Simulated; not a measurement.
Crystal: ZrO2.

```
CELL_PARAMETERS angstrom
5.26000 0.00000 0.00000
0.00000 5.06800 0.00000
0.00000 0.00000 5.07700
ATOMIC_POSITIONS crystal
Zr 0.53000 0.73300 0.25000
Zr 0.47000 0.26700 0.75000
Zr 0.03000 0.26700 0.25000
Zr 0.97000 0.73300 0.75000
O 0.72900 0.46300 0.50000
O 0.27100 0.53700 0.00000
O 0.22900 0.53700 0.50000
O 0.77100 0.46300 0.00000
O 0.86100 0.93200 0.39400
O 0.13900 0.06800 0.89400
O 0.36100 0.06800 0.39400
O 0.63900 0.93200 0.89400
```

Measurements of this composition are mostly on another form, of space group No. 14.

Program: an electronic-structure code. Alike in all runs: level PBE; no spin polarisation; cell as given; smearing fermi-dirac 0.05 eV. Hardware: 4 threads of Intel(R) Xeon(R) Platinum 8259CL CPU @ 2.50GHz (Skylake/Cascade Lake) (shared host).

Order these runs on this cell by their wall time, lowest first.
A. task band structure; potentials or basis PseudoDojo standard (PBE files); k mesh 5 × 5 × 5; cutoff (eV) 1143; points for each segment of the path 10
B. task single point; potentials or basis built-in PAW; k mesh 7 × 7 × 7; cutoff (eV) 420
C. task band structure; potentials or basis built-in PAW; k mesh 5 × 5 × 5; cutoff (eV) 420; points for each segment of the path 10

B (15 s), C (34 s), A (80 s).
